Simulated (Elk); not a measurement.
# Sn (I4_1/amd) in Elk: notebook

Runs on Sn. Level: PBE. Tasks: band structure.

Everything below comes from runs of Elk 11.2.3 (patched build). Logs are shortened: lines on timing, memory, paths and dates and some standing lists are left out, and cuts for length are marked.

### Step 1. The crystal as given

The structure is tetragonal, space group I4_1/amd (No. 141). The conventional cell has a = 5.570 Å, b = 5.570 Å, c = 3.030 Å, α = 90.00°, β = 90.00°, γ = 90.00°. Around Sn (site symmetry -4m2) lie 6 Sn at 2.89 to 3.03 Å.

### Step 2. Band structure, PBE, 23.50 Å³/atom (volume scaled by 0.85)

elk.in

```
tasks
  0
  21

xctype
  20

rgkmax
  10.0

gmaxvr
  20.0

lmaxapw
  10

lmaxo
  10

nrmtscf
  1.5

nxlo
  2

lorbcnd
  .true.

nempty
  8

epspot
  1e-06

epsengy
  1e-05

maxscl
  120

stype
  3

swidth
  0.001837466

tforce
  .true.

plot1d
  9 80
  0.0 0.0 0.0
  0.0 0.0 0.5
  -0.5 0.5 0.5
  0.0 0.0 0.0
  0.3239715651 0.3239715651 -0.3239715651
  0.25 0.25 0.25
  0.0 0.5 0.0
  -0.3239715651 0.6760284349 0.3239715651
  -0.5 0.5 0.5

sppath
  './'

avec
  -5.26307937836 5.26307937836 2.86287456184
  5.26307937836 -5.26307937836 2.86287456184
  5.26307937836 5.26307937836 -2.86287456184

atoms
  1
  'Sn.in'
  2
  0.0000000000 0.0000000000 0.0000000000   0.000 0.000 0.000
  0.7500000000 0.2500000000 0.5000000000   0.000 0.000 0.000

ngridk
  7 7 7
```

Sn.in

```
 'Sn'                                       : spsymb
 'tin'                                      : spname
  -50.0000                                  : spzn
   216395.0922                              : spmass
  0.282843E-06    2.5800    49.2770    600    : rminsp, rmt, rmaxsp, nrmt
  17                                        : nstsp
   1   0   1   2.00000  T                   : nsp, lsp, ksp, occsp, spcore
   2   0   1   2.00000  T
   2   1   1   2.00000  T
   2   1   2   4.00000  T
   3   0   1   2.00000  T
   3   1   1   2.00000  T
   3   1   2   4.00000  T
   3   2   2   4.00000  T
   3   2   3   6.00000  T
   4   0   1   2.00000  T
   4   1   1   2.00000  F
   4   1   2   4.00000  F
   4   2   2   4.00000  F
   4   2   3   6.00000  F
   5   0   1   2.00000  F
   5   1   1   1.00000  F
   5   1   2   1.00000  F
   1                                        : apword
    0.1500   0  F                           : apwe0, apwdm, apwve
   0                                        : nlx
   5                                        : nlorb
   0   2                                    : lorbl, lorbord
    0.1500   0  F                           : lorbe0, lorbdm, lorbve
    0.1500   1  F
   1   2                                    : lorbl, lorbord
    0.1500   0  F                           : lorbe0, lorbdm, lorbve
    0.1500   1  F
   2   2                                    : lorbl, lorbord
    0.1500   0  F                           : lorbe0, lorbdm, lorbve
    0.1500   1  F
   1   2                                    : lorbl, lorbord
    0.1500   0  F                           : lorbe0, lorbdm, lorbve
   -3.1993   0  T
   2   2                                    : lorbl, lorbord
    0.1500   0  F                           : lorbe0, lorbdm, lorbve
   -0.9327   0  T
```

Potentials or basis: APW+lo converged.

The run is started by

```bash
OMP_NUM_THREADS=2 elk
```

INFO.OUT:

```text
┌─────────────────────────┐
│ Elk code version 11.2.3 │
└─────────────────────────┘

All units are atomic (Hartree, Bohr, etc.)

┌─────────────────────────────────────────────────┐
│ Ground-state run starting from atomic densities │
└─────────────────────────────────────────────────┘

Lattice vectors :
  -5.263079378       5.263079378       2.862874562
   5.263079378      -5.263079378       2.862874562
   5.263079378       5.263079378      -2.862874562

Reciprocal lattice vectors :
 -0.1270035902E-16  0.5969115090       1.097356027
  0.5969115090     -0.1270035902E-16   1.097356027
  0.5969115090      0.5969115090      0.1829586798E-16

Unit cell volume      :    317.2065535
Brillouin zone volume :   0.7819832558

Muffin-tin inner radius fraction :   0.1000000000E-01

Nuclei treated as point charges

Species : 1 (Sn)
 parameters loaded from : Sn.in
 name : tin
 nuclear charge    :   -50.00000000
 electronic charge :    50.00000000
 atomic mass :    216395.0922
 muffin-tin radius :    2.580000000
 number of radial points in muffin-tin :    897
 inner part over the whole radius :   0.9839056278E-02
 number on inner part of muffin-tin    :    645
 approximate nuclear radius :   0.8828114845E-04
 number of mesh points to nuclear radius :    336
 atomic positions (lattice), magnetic fields (Cartesian) :
  1 :   0.12500000  0.37500000  0.25000000    0.00000000  0.00000000  0.00000000
  2 :  -0.12500000 -0.37500000 -0.25000000    0.00000000  0.00000000  0.00000000

Total number of atoms per unit cell :    2
Total muffin-tin volume :    143.8724777
 ratio of muffin-tin to unit cell volume :   0.4535608616

Spin treatment :
 spin-unpolarised

Number of Bravais lattice symmetries :   16
Number of crystal symmetries         :   16
Crystal has inversion symmetry
Real symmetric eigensolver will be used

k-point grid :      7     7     7
k-point offset :    0.000000000       0.000000000       0.000000000
k-point set is reduced with full crystal symmetry group
Total number of k-points :       40

Muffin-tin radius times maximum |G+k| :    10.00000000
 using average radius
Maximum |G+k| for APW functions       :    3.875968992
Maximum (1/2)|G+k|²                   :    7.511567814
Maximum |G| for potential and density :    20.00000000
Constant for pseudocharge density :   13
 order of it for each species :   20
 order of it for pair densities of each species (exact exchange by exxq0 0: 24) :   19
Radial integration step length :    1

G-vector grid sizes :     54    54    54
Number of G-vectors :    42951

Maximum angular momentum used for
 APW functions            :   10
 outer part of muffin-tin :   10
 inner part of muffin-tin :    2

Total nuclear charge    :   -100.0000000
Total core charge       :    60.00000000
Total valence charge    :    40.00000000
Total excess charge     :    0.000000000
Total electronic charge :    100.0000000

Effective Wigner radius, rₛ :   0.9114884727

Number of empty states         :     16
Total number of valence states :     37
Total number of core states    :     60

Conduction state local-orbitals added automatically
Third-order local-orbitals added for an l without core states : F
Total number of local-orbitals :    308

Exchange-correlation functional :     20     0     0
 Perdew-Burke-Ernzerhof, Phys. Rev. Lett. 77, 3865 (1996)
 gradient requirement :    1
 generalised gradient approximation (GGA)

Smearing type :    3
 Fermi-Dirac
Smearing width :   0.1837466000E-02
Effective electronic temperature (K) :    580.2258717

Mixing type :    3
 Broyden mixing, J. Phys. A: Math. Gen. 17, L317 (1984)

Kohn-Sham potential initialised from atomic data

┌──────────────────────────────┐
│ Self-consistent loop started │
└──────────────────────────────┘

┌─────────────────┐
│ Loop number : 1 │
└─────────────────┘

Energies :
 Fermi                       :     0.17851654455995
 sum of occupied eigenvalues :     -7465.9198443975
 electron kinetic            :      13008.756870243
 core electron kinetic       :      12536.667767418
 Coulomb                     :     -25036.803121873
 Coulomb potential           :     -20034.872556522
 nuclear-nuclear             :     -1320.0910730595
 electron-nuclear            :     -27427.865236219
 Madelung                    :     -15019.366843612
 xc potential                :     -439.80415811870
 exchange                    :     -325.29966394456
 correlation                 :     -5.4259739412661
 electron entropic           :    -0.23592244448931E-03
 total energy                :     -12358.772125438

Density of states at Fermi energy :    22.35978697
 (states/Hartree/unit cell)

Estimated indirect band gap :   0.2216290204E-02
 from k-point 15 to k-point 17
Estimated direct band gap   :   0.3646368930E-01
 at k-point 17

Charges :
 core                        :    60.00000000
 valence                     :    40.00000000
 interstitial                :    3.656570355
 muffin-tins (core leakage)
  species : 1 (Sn)
   atom 1                    :    48.17171482     (  0.7628626374E-04)
   atom 2                    :    48.17171482     (  0.7628626374E-04)
 total in muffin-tins        :    96.34342965
 total calculated charge     :    99.99984760
 total charge                :    100.0000000
 error                       :   0.1523968491E-03

┌─────────────────┐
│ Loop number : 2 │
└─────────────────┘

Energies :
 Fermi                       :     0.17967543582500
 sum of occupied eigenvalues :     -7465.8423118219
 electron kinetic            :      13008.472719014
 core electron kinetic       :      12536.462614979
 Coulomb                     :     -25036.834806125
 Coulomb potential           :     -20034.844579076
 nuclear-nuclear             :     -1320.0910730595
 electron-nuclear            :     -27427.950285991
 Madelung                    :     -15019.412516588
 xc potential                :     -439.47045175987
 exchange                    :     -325.30163378365
 correlation                 :     -5.4259846740147
 electron entropic           :    -0.23617942913595E-03
 total energy                :     -12359.089941749

Density of states at Fermi energy :    22.38723896
 (states/Hartree/unit cell)

Estimated indirect band gap :   0.2204556871E-02
 from k-point 15 to k-point 17
Estimated direct band gap   :   0.3644981869E-01
 at k-point 17

Charges :
 core                        :    60.00000000
 valence                     :    40.00000000
 interstitial                :    3.655695585
 muffin-tins (core leakage)
  species : 1 (Sn)
   atom 1                    :    48.17215221     (  0.7625278215E-04)
   atom 2                    :    48.17215221     (  0.7625278215E-04)
 total in muffin-tins        :    96.34430441
 total calculated charge     :    99.99984767
 total charge                :    100.0000000
 error                       :   0.1523319266E-03

RMS change in Kohn-Sham potential (target) :   0.7652653082E-01 (  0.1000000000E-05)
Absolute change in total energy (target)   :   0.3178163115     (  0.1000000000E-04)

[... 13 loops left out; their totals and residuals stand in TOTENERGY.OUT and RMSDVS.OUT ...]

┌──────────────────┐
│ Loop number : 16 │
└──────────────────┘

Energies :
 Fermi                       :     0.31967551739465
 sum of occupied eigenvalues :     -7453.7292084593
 electron kinetic            :      13010.520207028
 core electron kinetic       :      12536.261391954
 Coulomb                     :     -25037.860836222
 Coulomb potential           :     -20032.516727836
 nuclear-nuclear             :     -1320.0910730595
 electron-nuclear            :     -27431.591220162
 Madelung                    :     -15021.602472304
 xc potential                :     -431.73268765118
 exchange                    :     -325.39337963870
 correlation                 :     -5.4260602990612
 electron entropic           :    -0.25836641936170E-03
 total energy                :     -12358.160327499

Density of states at Fermi energy :    24.60440743
 (states/Hartree/unit cell)

Estimated indirect band gap :   0.5444509215E-02
 from k-point 15 to k-point 15
Estimated direct band gap   :   0.5444509215E-02
 at k-point 15

Charges :
 core                        :    60.00000000
 valence                     :    40.00000000
 interstitial                :    3.586745458
 muffin-tins (core leakage)
  species : 1 (Sn)
   atom 1                    :    48.20662727     (  0.7435743315E-04)
   atom 2                    :    48.20662727     (  0.7435743315E-04)
 total in muffin-tins        :    96.41325454
 total calculated charge     :    99.99985118
 total charge                :    100.0000000
 error                       :   0.1488201411E-03

RMS change in Kohn-Sham potential (target) :   0.2978240085E-08 (  0.1000000000E-05)
Absolute change in total energy (target)   :   0.4934345270E-05 (  0.1000000000E-04)

Convergence targets achieved

┌──────────────────┐
│ Loop number : 17 │
└──────────────────┘

Energies :
 Fermi                       :     0.31967551724909
 sum of occupied eigenvalues :     -7453.7292084671
 electron kinetic            :      13010.520207022
 core electron kinetic       :      12536.261391945
 Coulomb                     :     -25037.860836215
 Coulomb potential           :     -20032.516727830
 nuclear-nuclear             :     -1320.0910730595
 electron-nuclear            :     -27431.591220151
 Madelung                    :     -15021.602472300
 xc potential                :     -431.73268765941
 exchange                    :     -325.39337963841
 correlation                 :     -5.4260602990676
 electron entropic           :    -0.25836641906176E-03
 total energy                :     -12358.160327497

Density of states at Fermi energy :    24.60440739
 (states/Hartree/unit cell)

Estimated indirect band gap :   0.5444509253E-02
 from k-point 15 to k-point 15
Estimated direct band gap   :   0.5444509253E-02
 at k-point 15

Charges :
 core                        :    60.00000000
 valence                     :    40.00000000
 interstitial                :    3.586745458
 muffin-tins (core leakage)
  species : 1 (Sn)
   atom 1                    :    48.20662727     (  0.7435743449E-04)
   atom 2                    :    48.20662727     (  0.7435743449E-04)
 total in muffin-tins        :    96.41325454
 total calculated charge     :    99.99985118
 total charge                :    100.0000000
 error                       :   0.1488201439E-03

┌──────────────────────────────┐
│ Self-consistent loop stopped │
└──────────────────────────────┘

Wrote STATE.OUT

Warning : forces can be off the total's slope at a low rgkmax or by a GGA

Forces :
 species :    1 (Sn)
  atom :    1
   Hellmann-Feynman          :    -0.00000000   -0.00000000    0.00000000
   IBS                       :     0.00000000    0.00000000    0.00000000
   total force               :    -0.00000000    0.00000000    0.00000000
   total magnitude           :     0.00000000
  atom :    2
   Hellmann-Feynman          :     0.00000000    0.00000000    0.00000000
   IBS                       :    -0.00000000   -0.00000000    0.00000000
   total force               :     0.00000000   -0.00000000    0.00000000
   total magnitude           :     0.00000000
```

Run time: 82 s. Hardware: 2 threads of Arm Neoverse V1, shared host; peak memory 0.25 GiB.

What came out:

```
Free energy                          : -336282.6740 eV
Band gap along the path              : none (metal or under the smearing width)
Density of states at the Fermi level : 0.90 states/eV per cell
```

Caveat: spin-orbit coupling is left out, which moves the levels of the heavy elements.

### Step 3. Band structure, PBE, 24.89 Å³/atom (volume scaled by 0.9)

Changes to elk.in since step 2:

```diff
@@ -3,2 +3,5 @@
   21
+  33
+  43
+  53
 
@@ -61,2 +64,12 @@
 
+plot3d
+  0 0 0
+  1 0 0
+  0 1 0
+  0 0 1
+  22 22 22
+
+tshift
+  .false.
+
 sppath
@@ -65,5 +78,5 @@
 avec
-  -5.26307937836 5.26307937836 2.86287456184
-  5.26307937836 -5.26307937836 2.86287456184
-  5.26307937836 5.26307937836 -2.86287456184
+  -5.36431717072 5.36431717072 2.91794329250
+  5.36431717072 -5.36431717072 2.91794329250
+  5.36431717072 5.36431717072 -2.91794329250
```

Sn.in is that of step 2.

Potentials or basis: APW+lo converged.

The run is started by

```bash
OMP_NUM_THREADS=2 elk
```

Run time: 3 min. Hardware: 2 threads of Arm Neoverse V1, shared host; peak memory 0.26 GiB.

Results (log left out):

| Item | Value |
| --- | --- |
| Free energy | -336282.8654 eV |
| Band gap along the path | none (metal or under the smearing width) |
| Density of states at the Fermi level | 1.05 states/eV per cell |

Caveat: spin-orbit coupling is left out, which moves the levels of the heavy elements.

### Step 4. Band structure, PBE, 26.27 Å³/atom (volume scaled by 0.95)

Changes to elk.in since step 3:

```diff
@@ -3,5 +3,2 @@
   21
-  33
-  43
-  53
 
@@ -64,12 +61,2 @@
 
-plot3d
-  0 0 0
-  1 0 0
-  0 1 0
-  0 0 1
-  22 22 22
-
-tshift
-  .false.
-
 sppath
@@ -78,5 +65,5 @@
 avec
-  -5.36431717072 5.36431717072 2.91794329250
-  5.36431717072 -5.36431717072 2.91794329250
-  5.36431717072 5.36431717072 -2.91794329250
+  -5.46187152026 5.46187152026 2.97100839852
+  5.46187152026 -5.46187152026 2.97100839852
+  5.46187152026 5.46187152026 -2.97100839852
```

Sn.in is that of step 3.

The run is started by

```bash
OMP_NUM_THREADS=2 elk
```

Wall time 88 s (2 threads of Arm Neoverse V1, shared host); peak memory 0.27 GiB.

The run converged. Its results:

```yaml
Free_energy: -336282.9736 eV
Band_gap_along_the_path: none (metal or under the smearing width)
Density_of_states_at_the_Fermi_level: 1.21 states/eV per cell
```

Caveat: spin-orbit coupling is left out, which moves the levels of the heavy elements.

### Step 5. Band structure, PBE, 27.65 Å³/atom

Changes to elk.in since step 4:

```diff
@@ -65,5 +65,5 @@
 avec
-  -5.46187152026 5.46187152026 2.97100839852
-  5.46187152026 -5.46187152026 2.97100839852
-  5.46187152026 5.46187152026 -2.97100839852
+  -5.55606022845 5.55606022845 3.02224274959
+  5.55606022845 -5.55606022845 3.02224274959
+  5.55606022845 5.55606022845 -3.02224274959
```

Sn.in is that of step 4.

The run is started by

```bash
OMP_NUM_THREADS=2 elk
```

Wall time 91 s (2 threads of Arm Neoverse V1, shared host); peak memory 0.27 GiB.

Results (log left out):

- Free energy: -336283.0201 eV
- Band gap along the path: none (metal or under the smearing width)
- Density of states at the Fermi level: 1.26 states/eV per cell

Caveat: spin-orbit coupling is left out, which moves the levels of the heavy elements.

### Step 6. Band structure, PBE, 29.03 Å³/atom (volume scaled by 1.05)

Changes to elk.in since step 5:

```diff
@@ -65,5 +65,5 @@
 avec
-  -5.55606022845 5.55606022845 3.02224274959
-  5.55606022845 -5.55606022845 3.02224274959
-  5.55606022845 5.55606022845 -3.02224274959
+  -5.64715937446 5.64715937446 3.07179652016
+  5.64715937446 -5.64715937446 3.07179652016
+  5.64715937446 5.64715937446 -3.07179652016
```

Sn.in is that of step 5.

Potentials or basis: APW+lo converged.

The run is started by

```bash
OMP_NUM_THREADS=2 elk
```

Run time: 97 s. Hardware: 2 threads of Arm Neoverse V1, shared host; peak memory 0.29 GiB.

The run converged. Its results:

```yaml
Free_energy: -336283.0202 eV
Band_gap_along_the_path: none (metal or under the smearing width)
Density_of_states_at_the_Fermi_level: 1.20 states/eV per cell
```

Caveat: spin-orbit coupling is left out, which moves the levels of the heavy elements.

### Step 7. Band structure, PBE, 30.42 Å³/atom (volume scaled by 1.1)

Changes to elk.in since step 6:

```diff
@@ -65,5 +65,5 @@
 avec
-  -5.64715937446 5.64715937446 3.07179652016
-  5.64715937446 -5.64715937446 3.07179652016
-  5.64715937446 5.64715937446 -3.07179652016
+  -5.73541049419 5.73541049419 3.11980109458
+  5.73541049419 -5.73541049419 3.11980109458
+  5.73541049419 5.73541049419 -3.11980109458
```

Sn.in is that of step 6.

The run is started by

```bash
OMP_NUM_THREADS=2 elk
```

Run time: 1.7 min. Hardware: 2 threads of Arm Neoverse V1, shared host; peak memory 0.3 GiB.

It converged, with:

* Free energy: -336282.9850 eV
* Band gap along the path: none (metal or under the smearing width)
* Density of states at the Fermi level: 1.15 states/eV per cell

Caveat: spin-orbit coupling is left out, which moves the levels of the heavy elements.
